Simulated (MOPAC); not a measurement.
## SnSe2: one setting at a time in MOPAC

Simulated with MOPAC 23.2.5. This is a test of settings. The cell began as a measured structure and was relaxed with r2SCAN+rVV10 in plane waves (unnamed code). All runs are without spin polarisation.

Space group P-3m1 (No. 164), trigonal; a = 3.825 Å, c = 6.227 Å in the conventional setting, 26.30 Å³ an atom. Around Sn lie 6 Se at 2.71 Å; around Se lie 3 Sn at 2.71 Å.

The base run uses PM7 on a cluster of 54 atoms.

```
PM7 1SCF GRADIENTS AUX(PRECISION=6) THREADS=1
crystal as a cluster of 3x3x2 conventional cells

Sn 0.000000 1 0.000000 1 0.000000 1
Se 0.000000 1 2.208459 1 1.575919 1
Se 1.912582 1 1.104230 1 4.651137 1
Sn 0.000000 1 0.000000 1 6.227056 1
Se 0.000000 1 2.208459 1 7.802975 1
Se 1.912582 1 1.104230 1 10.878193 1
Sn -1.912582 1 3.312689 1 0.000000 1
Se -1.912582 1 5.521148 1 1.575919 1
Se 0.000000 1 4.416919 1 4.651137 1
Sn -1.912582 1 3.312689 1 6.227056 1
Se -1.912582 1 5.521148 1 7.802975 1
Se 0.000000 1 4.416919 1 10.878193 1
Sn -3.825164 1 6.625378 1 0.000000 1
Se -3.825164 1 8.833837 1 1.575919 1
Se -1.912582 1 7.729608 1 4.651137 1
Sn -3.825164 1 6.625378 1 6.227056 1
Se -3.825164 1 8.833837 1 7.802975 1
Se -1.912582 1 7.729608 1 10.878193 1
Sn 3.825164 1 -0.000000 1 0.000000 1
Se 3.825164 1 2.208459 1 1.575919 1
Se 5.737746 1 1.104230 1 4.651137 1
Sn 3.825164 1 -0.000000 1 6.227056 1
[... 18 lines left out ...]
Se 7.650328 1 2.208459 1 7.802975 1
Se 9.562910 1 1.104230 1 10.878193 1
Sn 5.737746 1 3.312689 1 0.000000 1
Se 5.737746 1 5.521148 1 1.575919 1
Se 7.650328 1 4.416919 1 4.651137 1
Sn 5.737746 1 3.312689 1 6.227056 1
Se 5.737746 1 5.521148 1 7.802975 1
Se 7.650328 1 4.416919 1 10.878193 1
Sn 3.825164 1 6.625378 1 0.000000 1
Se 3.825164 1 8.833837 1 1.575919 1
Se 5.737746 1 7.729608 1 4.651137 1
Sn 3.825164 1 6.625378 1 6.227056 1
Se 3.825164 1 8.833837 1 7.802975 1
Se 5.737746 1 7.729608 1 10.878193 1
Tv 11.475492 1 -0.000000 1 0.000000 1
Tv -5.737746 1 9.938067 1 0.000000 1
Tv 0.000000 1 0.000000 1 12.454112 1
```

Command: `mopac run.mop`. It took 1.6 s on 1 thread of Arm Neoverse V2, with other jobs on the host, peak memory 0.019 GiB.

It converged with a gap of 4.24 eV. MOPAC's gap is a Hartree-Fock orbital gap, usually far wider than a measured one, and its energy is the heat of formation.

Each further run moved one setting: method (Hamiltonian); CUTOFP (reach of the lattice sums in Å); CHARGE (charge of the cell); cluster (size of the cluster in conventional cells). Changes are from the base run, which isn't itself converged in every setting; energies of another Hamiltonian, functional, basis or charge aren't compared.

```json
{"setting": "method = PM6-D3H4", "how it ended": "converged", "gap change (eV)": "-0.19", "energy change (meV/atom)": "–", "time (s)": "1.7"}
{"setting": "method = MNDOD", "how it ended": "refused", "gap change (eV)": "–", "energy change (meV/atom)": "–", "time (s)": "0.04"}
{"setting": "CUTOFP = 10", "how it ended": "converged", "gap change (eV)": "0.30", "energy change (meV/atom)": "-84.6", "time (s)": "0.66"}
{"setting": "method = RM1", "how it ended": "refused", "gap change (eV)": "–", "energy change (meV/atom)": "–", "time (s)": "0.04"}
{"setting": "CHARGE = 2 (poor on purpose)", "how it ended": "refused", "gap change (eV)": "–", "energy change (meV/atom)": "–", "time (s)": "0.03"}
{"setting": "cluster = 1x1x1 (poor on purpose)", "how it ended": "refused", "gap change (eV)": "–", "energy change (meV/atom)": "–", "time (s)": "0.04"}
{"setting": "cluster = 4x4x3", "how it ended": "converged", "gap change (eV)": "-0.18", "energy change (meV/atom)": "-36.1", "time (s)": "8.5"}
```

With method = MNDOD nothing was computed: the Hamiltonian has no parameters for an element here. With method = RM1 nothing was computed: the Hamiltonian has no parameters for an element here. With CHARGE = 2 nothing was computed: the program refuses a charged unit cell. With cluster = 1x1x1 nothing was computed: the program stopped at its input check.

The end of the log, shortened, for method = MNDOD:

```
    NO.       ATOM           X           Y           Z
 DATA ARE NOT AVAILABLE FOR ELEMENT NO. 34
 DATA ARE NOT AVAILABLE FOR ELEMENT NO. 50
          SOME ELEMENTS HAVE BEEN SPECIFIED FOR WHICH
          NO PARAMETERS ARE AVAILABLE.  CALCULATION STOPPED.
          Parameters for some elements are missing
           Empirical Formula: Sn18 Se36  =    54 atoms
 *     Error and normal termination messages reported in this calculation     *
 * Parameters for some elements are missing                                   *
 * JOB ENDED NORMALLY                                                         *
 TOTAL JOB TIME:             0.00 SECONDS
 == MOPAC DONE ==
```

Spin-orbit coupling is left out, which matters wherever the heavy atoms make up the band edges.
